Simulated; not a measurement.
All-electron card of ThSi2Pt2

```
Th Si Pt
1.0
    -2.12755    2.12755    4.89220
     2.12755   -2.12755    4.89220
     2.12755    2.12755   -4.89220
Th Si Pt
1 2 2
Direct
  0.00000 0.00000 0.00000
  0.37500 0.37500 0.00000
  0.62500 0.62500 0.00000
  0.75000 0.25000 0.50000
  0.25000 0.75000 0.50000
```

Atom numbers follow the list: Th1, Si2, Si3, Pt4, Pt5.

The geometry is COD entry 1538199, unchecked; take it as a test cell. Its inner coordinates are ideal values, not refined ones.

No spin–orbit coupling, which matters for the heavy atoms here.

Methods: DFT, PBE, all-electron LAPW, scalar-relativistic; DFT, PBE, PAW with the program's default frozen-core files, scalar-relativistic.

For LAPW: a Γ-centred 9×9×11 k mesh, Fermi–Dirac smearing of 0.03 eV, basis error target 0.5 meV/atom, no spin polarisation; this mesh doesn't keep the crystal's whole symmetry, which leaves small spurious terms. PAW takes a cutoff of 420 eV at this cell. The runs share mesh, smearing and spin set-up. Values come from LAPW unless marked.

```yaml
Largest_force: 0.0367 Ry/bohr on Si2
Löwdin_charges_with_0.40_e_of_the_cell_spilling_out_of_the_atomic_basis_so_their_sizes_and_signs_hang_on_that_basis: Th1 0.03, Si2 -0.19, Pt4 0.37 e
Bader_charges_from_the_PAW_run: Th1 +1.83, Si2 +0.40, Pt4 -1.32 e
Pressure_at_this_cell: 5.88 GPa
Stress_xx_yy_zz_compression_positive: 5.97, 5.97, 5.71 GPa
Volume_per_atom: 17.72 Å³
```

Task: Give the computed value. Band gap.

Result: none: bands cross the Fermi level, a metal.

Task: Predict this quantity. Density of states at the Fermi level (0.2 eV bin).

Result: 2.45 states/eV per cell.

Time and hardware: of two timed runs behind this (inputs of 5 atoms), the shorter needed 39 s of wall time and the longer 4.4 min, on 2 threads (processor not recorded). The program was a development build.
